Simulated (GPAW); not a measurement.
Crystal: CdO (Monteponite).

```
Cd O
1.0
     0.00000    2.34950    2.34950
     2.34950    0.00000    2.34950
     2.34950    2.34950    0.00000
Cd O
1 1
Direct
  0.00000 0.00000 0.00000
  0.50000 0.50000 0.50000
```

* Program: GPAW 26.7.0
* Task: relaxation of cell and atoms
* Functional: LDA
* Potentials or basis: the program's PAW data sets (release 1.2.1) made for this functional
* Cutoff: 800 eV
* Basis: pw
* k mesh: 10 × 10 × 10
* Occupations: fermi-dirac, width 0.05 eV
* Spin: no spin polarisation

At the start: pressure -6.5 GPa; volume 12.97 Å³/atom.

Where does the relaxation end?

Over 3 steps the energy falls by 11.4 meV/atom and the volume is 12.38 Å³/atom (-4.5 %); space group Fm-3m (No. 225, to 0.05 Å).

Step by step:
```csv
step,energy change (eV),largest force (eV/Å),pressure (GPa),volume (Å³)
1,0.0000,0.0000,-6.52,25.94
2,-0.0102,0.0000,-4.99,25.65
3,-0.0228,0.0000,0.36,24.76
```

Final structure:
```xyz
2
Lattice="0.0000 2.3135 2.3135 2.3135 0.0000 2.3135 2.3135 2.3135 0.0000" Properties=species:S:1:pos:R:3 pbc="T T T"
Cd    0.0000    0.0000    0.0000
O     2.3135    2.3135    2.3135
```

Caveat: the real-space grid changes only in steps as the cell moves.

Time and hardware: the LDA cell relaxation behind this (2 atoms in its input) took 74 s of wall time on one thread of Arm Neoverse V1. The host was shared with other jobs.
